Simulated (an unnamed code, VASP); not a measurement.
Two plane-wave programs on TlCl

POSCAR

```
TlCl
1.0
    0.0000000000      3.2195507644      3.2195507644
    3.2195507644      0.0000000000      3.2195507644
    3.2195507644      3.2195507644      0.0000000000
Tl Cl
1 1
Direct
    0.0000000000      0.0000000000      0.0000000000
    0.5000000000      0.5000000000      0.5000000000
```

INCAR.step1

```
PREC = Accurate ; ENCUT = 520
EDIFF = 1E-5 ; ISMEAR = -1
SIGMA = 0.05 ; LREAL = F
LASPH = T ; NELM = 100
ALGO = Normal ; ISIF = 2
LWAVE = T ; LCHARG = F
NBANDS = 17 ; GGA = PE
```

Contents of INCAR.step2:

```
PREC = Accurate ; ENCUT = 520
EDIFF = 1E-6 ; ISMEAR = -1
SIGMA = 0.05 ; LREAL = F
LASPH = T ; NELM = 100
ALGO = Normal ; ISIF = 2
LWAVE = F ; LCHARG = F
GGA = PE ; LHFCALC = T
HFSCREEN = 0.2 ; AEXX = 0.25
PRECFOCK = Fast ; NBANDS = 17
ISTART = 1
```

The input KPOINTS:

```
regular mesh
0
Gamma
  4 4 4
```

The input input.yaml:

```yaml
crystal:
  lattice:
    - [0.0, 3.2195507644, 3.2195507644]
    - [3.2195507644, 0.0, 3.2195507644]
    - [3.2195507644, 3.2195507644, 0.0]
  atoms:
    - { symbol: Tl, position: [0.0, 0.0, 0.0] }
    - { symbol: Cl, position: [0.5, 0.5, 0.5] }
hamiltonian:
  xc: { exchange: pbe, correlation: pbe, exx: { coeff: 0.25, omega: 0.2 } }
  pseudopotentials: { kind: paw }
kpoints:
  mp_grid: { grid: [4, 4, 4] }
scf:
  occupations: { method: fermi_dirac, width: 0.05 }
output:
  forces: true
  stress: true
  eigenvalues: true
  write_density: true
  write_potential: true
  elf: true
  volumetric_format: npy
```

The cell comes from a database or a generator and needn't be the stable form of this composition.

Alike in both runs: task single point; functional HSE(alpha, omega); k mesh 4 × 4 × 4; occupations fermi-dirac, width 0.05 eV; no spin polarisation.

|  | VASP | unnamed code |
| --- | --- | --- |
| version | VASP 6.6.1 | unnamed code |
| potentials or method | VASP PAW PBE potentials, release 64 (Tl_d, Cl) | unnamed-code PAW |
| plane-wave cutoff (eV) | 520 | 420 |
| valence electrons in the cell | 20 | 20 |

The unnamed code gave:

- gap on the k mesh at the Fermi level (eV): 3.19
- least direct gap on the mesh (eV): 3.19
- pressure (GPa): 0.8

Question: What did VASP give for the same quantities?

Answer: gap on the k mesh at the Fermi level (eV): 3.20; least direct gap on the mesh (eV): 3.20; pressure (GPa): 0.7.

Caveats: the k mesh is coarse (spacing up to 0.42 Å⁻¹), so the values aren't converged, least of all with exact exchange; spin-orbit coupling is left out, which as a rule narrows the gap of such compounds by several tenths of an eV; the PAW data sets were made with another functional, which shifts forces and pressure a little (VASP); the PAW data sets come from PBE, with cores solved anew for the run's functional, which leaves a small shift of forces and pressure (unnamed code); the thresholds are loose for stress (unnamed code). A k mesh can miss the band edges.

Time and hardware:

|  | VASP | unnamed code |
| --- | --- | --- |
| wall time | not given | 9.1 s |
| run on | 1 core | 2 threads |
| processor | Intel Xeon 6975P-C (Granite Rapids) | AMD EPYC 7R13 (Zen 3) |
| GPUs | none | 1 NVIDIA H100 GPU |
| launch command | `mpirun -np 1 vasp_std > vasp.out` | not recorded |

Each time is that of a single run on a host shared with other jobs, which can slow it. A run may also have computed things that aren't shown. The unnamed code was a development build. These times show the scale of the cost.
